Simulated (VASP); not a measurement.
# Mg2Ge (Fm-3m) in VASP: vibrations by perturbation theory with PBEsol

Aim: the vibrations by perturbation theory of Mg2Ge with PBEsol.

Program: VASP 6.6.1. These are calculated values, not measurements. Logs are shortened: lines on timing, memory, paths and dates and some standing lists are left out, and cuts for length are marked.

## Step 1: The cell of the first run

It takes space group Fm-3m (No. 225, cubic). Conventional cell: a = 6.278 Å, b = 6.278 Å, c = 6.278 Å, α = 90.00°, β = 90.00°, γ = 90.00°. Within 3.6 Å of Mg (site symmetry -43m) lie 4 Ge at 2.72 Å and 6 Mg at 3.14 Å. Within 3.6 Å of Ge (site symmetry m-3m) lie 8 Mg at 2.72 Å.

## Step 2: Vibrations by perturbation theory, PBEsol (zone-centre modes at volume x 0.96)

INCAR reads:

```
ALGO = Normal ; EDIFF = 1E-8
ENCUT = 600 ; GGA = PS
GGA_COMPAT = F ; IBRION = 8
ISIF = 2 ; ISMEAR = 0
LASPH = T ; LCHARG = F
LREAL = F ; LWAVE = F
NELM = 120 ; NSW = 1
PREC = Accurate ; SIGMA = 0.01
```

KPOINTS reads:

```
k-points
0
Gamma
  12 12 12
```

POSCAR reads:

```
Mg2Ge
1.0
    0.0000000000      3.1389438636      3.1389438636
    3.1389438636      0.0000000000      3.1389438636
    3.1389438636      3.1389438636      0.0000000000
Mg Ge
2 1
Direct
    0.2500000000      0.2500000000      0.2500000000
    0.7500000000      0.7500000000      0.7500000000
    0.0000000000      0.0000000000      0.0000000000
```

Potentials or basis: VASP PAW PBE potentials, release 64 (Mg, Ge_d).

On the command line:

```sh
$ cat potpaw_PBE.64/Mg/POTCAR potpaw_PBE.64/Ge_d/POTCAR > POTCAR
$ mpirun -np 1 vasp_std > vasp.out
```

OUTCAR:

```text
EDIFF = 1E-8
   ENCUT = 600
   GGA = PS
   IBRION = 8
   ISIF = 2
   ISMEAR = 0
   LASPH = T
   LREAL = F
   NELM = 120
   NSW = 1
   PREC = Accurate

 ion  position               nearest neighbor table
   1  0.250  0.250  0.250-   3 2.72   3 2.72   3 2.72   3 2.72   2 3.14   2 3.14   2 3.14   2 3.14
                             2 3.14   2 3.14
   2  0.750  0.750  0.750-   3 2.72   3 2.72   3 2.72   3 2.72   1 3.14   1 3.14   1 3.14   1 3.14
                             1 3.14   1 3.14
   3  0.000  0.000  0.000-   2 2.72   2 2.72   2 2.72   1 2.72   2 2.72   1 2.72   1 2.72   1 2.72

  LATTYP: Found a face centered cubic cell.
 ALAT       =     6.2778877272

  Lattice vectors:

 A1 = (   0.0000000000,   3.1389438636,   3.1389438636)
 A2 = (   3.1389438636,   0.0000000000,   3.1389438636)
 A3 = (   3.1389438636,   3.1389438636,   0.0000000000)

Analysis of symmetry for initial positions (statically):
=====================================================================
 Subroutine PRICEL returns:
 Original cell was already a primitive cell.

 Routine SETGRP: Setting up the symmetry group for a
 face centered cubic supercell.

 Subroutine GETGRP returns: Found 48 space group operations
 (whereof 48 operations were pure point group operations)
 out of a pool of 48 trial point group operations.

The static configuration has the point symmetry O_h .

Analysis of symmetry for dynamics (positions and initial velocities):
=====================================================================
 Subroutine PRICEL returns:
 Original cell was already a primitive cell.

 Routine SETGRP: Setting up the symmetry group for a
 face centered cubic supercell.

 Subroutine GETGRP returns: Found 48 space group operations
 (whereof 48 operations were pure point group operations)
 out of a pool of 48 trial point group operations.

The dynamic configuration has the point symmetry O_h .

 Subroutine INISYM returns: Found 48 space group operations
 (whereof 48 operations are pure point group operations),
[... 557 lines left out ...]
     3.138943864  0.000000000  3.138943864     0.159289246 -0.159289246  0.159289246
     3.138943864  3.138943864  0.000000000     0.159289246  0.159289246 -0.159289246

 POSITION                                       TOTAL-FORCE (eV/Angst)
 -----------------------------------------------------------------------------------
      1.56947      1.56947      1.56947        -0.000000     -0.000000     -0.000000
      4.70842      4.70842      4.70842         0.000000      0.000000      0.000000
      0.00000      0.00000      0.00000        -0.000000      0.000000     -0.000000
 -----------------------------------------------------------------------------------
    total drift:                               -0.000000      0.000000      0.000000

  FREE ENERGIE OF THE ION-ELECTRON SYSTEM (eV)
  ---------------------------------------------------
  free  energy   TOTEN  =        -9.2292014612 eV

  energy  without entropy=       -9.2292012815  energy(sigma->0) =       -9.22920137

[... ionic steps 2 to 9 ...]

--------------------------------------- Ionic step       10  -------------------------------------------

 Free energy of the ion-electron system (eV)
  ---------------------------------------------------
  ---------------------------------------------------
  free energy    TOTEN  =        -0.19877129 eV

  energy without entropy =       -0.19877129

------------------------ aborting loop because EDIFF is reached ----------------------------------------

 INTERNAL STRAIN TENSOR  FOR ION    3  DIRECTION 1   (eV/Angst):
 -----------------------------------------------------------------------------
    -0.02133  0.00000 -0.00000
     0.00000  0.01308  0.00000
    -0.00000  0.00000  0.01308

 INTERNAL STRAIN TENSOR FOR ION    3 for displacements in x,y,z  (eV/Angst):
          X           Y           Z          XY          YZ          ZX
  --------------------------------------------------------------------------------
  x     0.00000     0.00000     0.00000     0.00000     0.00000     0.00000
  y     0.00000     0.00000     0.00000     0.00000     0.00000     0.00000
  z     0.00000     0.00000     0.00000     0.00000     0.00000     0.00000

 SECOND DERIVATIVES (NOT SYMMETRIZED)
 ------------------------------------
               1X          1Y          1Z          2X          2Y          2Z          3X          3Y          3Z
  1X    -4.697294    0.000000    0.000000    1.812067    0.000000    0.000000    2.885227    0.000000    0.000000
  1Y     0.000000   -4.697294    0.000000    0.000000    1.812067    0.000000    0.000000    2.885227    0.000000
  1Z     0.000000    0.000000   -4.697294    0.000000    0.000000    1.812067    0.000000    0.000000    2.885227
  2X     1.812067    0.000000    0.000000   -4.697294    0.000000    0.000000    2.885227    0.000000    0.000000
  2Y     0.000000    1.812067    0.000000    0.000000   -4.697294    0.000000    0.000000    2.885227    0.000000
  2Z     0.000000    0.000000    1.812067    0.000000    0.000000   -4.697294    0.000000    0.000000    2.885227
  3X     2.859861    0.000000    0.000000    2.859861    0.000000    0.000000   -5.719721    0.000000    0.000000
  3Y     0.000000    2.859861    0.000000    0.000000    2.859861    0.000000    0.000000   -5.719721    0.000000
  3Z     0.000000    0.000000    2.859861    0.000000    0.000000    2.859861    0.000000    0.000000   -5.719721

 Eigenvectors and eigenvalues of the dynamical matrix
 ----------------------------------------------------

   1 f  =    8.090439 THz    50.833728 2PiTHz  269.867997 cm-1    33.459352 meV
             X         Y         Z           dx          dy          dz
      1.569472  1.569472  1.569472     0.044557   -0.532675    0.462895
      4.708416  4.708416  4.708416    -0.044557    0.532675   -0.462895
      0.000000  0.000000  0.000000     0.000000    0.000000    0.000000
[... 43 lines left out ...]
   9 f/i=    0.015021 THz     0.094377 2PiTHz    0.501032 cm-1     0.062120 meV
             X         Y         Z           dx          dy          dz
      1.569472  1.569472  1.569472     0.360270   -0.263912   -0.000000
      4.708416  4.708416  4.708416     0.360270   -0.263912   -0.000000
      0.000000  0.000000  0.000000     0.625454   -0.458169    0.000000

--------------------------------------------------------------------------------------------------------

 ELASTIC MODULI CONTR FROM IONIC RELAXATION (kBar)
 Direction    XX          YY          ZZ          XY          YZ          ZX
 --------------------------------------------------------------------------------
 XX           0.0000      0.0000      0.0000      0.0000      0.0000      0.0000
 YY           0.0000      0.0000      0.0000      0.0000      0.0000      0.0000
 ZZ           0.0000      0.0000      0.0000      0.0000      0.0000      0.0000
 XY           0.0000      0.0000      0.0000    -29.9205     -0.0000     -0.0000
 YZ           0.0000      0.0000      0.0000     -0.0000    -29.9205     -0.0000
 ZX           0.0000      0.0000      0.0000      0.0000     -0.0000    -29.9205
 --------------------------------------------------------------------------------
```

OSZICAR:

```text
N       E                     dE             d eps       ncg     rms          rms(c)
DAV:   1     0.834683435490E+02    0.83468E+02   -0.98450E+03  1957   0.257E+03
DAV:   2     0.947112121477E+00   -0.82521E+02   -0.80024E+02  1967   0.463E+02
DAV:   3    -0.944855359842E+01   -0.10396E+02   -0.10206E+02  2292   0.105E+02
DAV:   4    -0.975151203723E+01   -0.30296E+00   -0.30273E+00  2247   0.186E+01
[... 37 lines left out ...]
RMM:   7    -0.198769156150E+00    0.92850E-05   -0.30446E-08  7384   0.155E-03    0.312E-04
RMM:   8    -0.198771387332E+00   -0.22312E-05   -0.53587E-09  8182   0.653E-04    0.329E-05
RMM:   9    -0.198771596446E+00   -0.20911E-06   -0.94194E-10  7957   0.190E-04    0.418E-05
RMM:  10    -0.198771301852E+00    0.29459E-06   -0.16438E-10  8310   0.723E-05    0.226E-06
RMM:  11    -0.198771294695E+00    0.71569E-08   -0.78940E-09  8284   0.267E-05    0.190E-06
 Linear response finished
```

stdout:

```text
POSCAR found type information on POSCAR MgGe
 POSCAR found :  2 types and       3 ions
 scaLAPACK will be used
 -----------------------------------------------------------------------------
|                                                                             |
|                                                                             |
|     You enforced a specific xc type in the INCAR file but a different       |
|     I HOPE YOU KNOW WHAT YOU ARE DOING!                                     |
|                                                                             |
 -----------------------------------------------------------------------------

 LDA part: xc-table for (Slater+PW92), standard interpolation
 POSCAR, INCAR and KPOINTS ok, starting setup
 FFT: planning ... GRIDC
 FFT: planning ... GRID_SOFT
 FFT: planning ... GRID
 WAVECAR not read
 entering main loop
 Linear response reoptimize wavefunctions to high precision
 Linear response DOF=           2
 Linear response progress:
 first order change of Fermi-energy   0.15439E-04
 force on displaced ion       1 direction 1 :  -4.697   0.000   0.000
 Linear response progress:
 first order change of Fermi-energy   0.58412E-03
 force on displaced ion       3 direction 1 :  -5.720   0.000   0.000
 Linear response finished
```

Wall time 6.5 min (1 thread of Intel Xeon Platinum 8488C (Sapphire Rapids), shared host); peak memory 0.74 GiB.

What came out:

* Highest phonon frequency at Γ, LO-TO splitting left out: 270 cm⁻¹

Phonon frequencies in cm⁻¹ (negative: imaginary):
```csv
q point,frequencies
"(0.000, 0.000, 0.000)",-1 -1 -1 232 232 232 270 270 270
```

Caveat: the cell wasn't relaxed at this level first, which shifts response properties.
